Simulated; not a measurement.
**FeN at several levels of theory**

One geometry, relaxed with PBE, and single points on it; plane waves with PAW potentials, scalar-relativistic unless the row names spin-orbit coupling. Collinear spin, which adds to the cost, in r2SCAN (no moment survived); no spin polarisation in PBE, PBEsol. Meshes are on the primitive cell of 2 atoms. Gaps are the least over mesh and band path; pressure is positive in compression. Smearing is Gaussian, 0.10 eV.

```yaml
crystal:
  lattice:
    - [0.00000, 2.11164, 2.11164]
    - [2.11164, 0.00000, 2.11164]
    - [2.11164, 2.11164, 0.00000]
  atoms:
    - { symbol: Fe, position: [0.00000, 0.00000, 0.00000] }
    - { symbol: N, position: [0.75000, 0.75000, 0.75000] }
```

```
level cutoff (eV) k mesh gap (eV) pressure (GPa) rough cost with bands (core-min)
  PBE          420  18×18×18         0             0.0                               0.6
```

What do r2SCAN, PBEsol give on the same cell?

| level | cutoff (eV) | k mesh | gap (eV) | pressure (GPa) | rough cost with bands (core-min) |
| --- | --- | --- | --- | --- | --- |
| r2SCAN | 500 | 18×18×18 | 0 | -5.8 | 2.4 |
| PBEsol | 420 | 18×18×18 | 0 | -9.6 | 0.6 |

Hardware used for the timed runs behind this: one thread of Arm Neoverse V1. The hosts were shared with other jobs. The program was a development build.
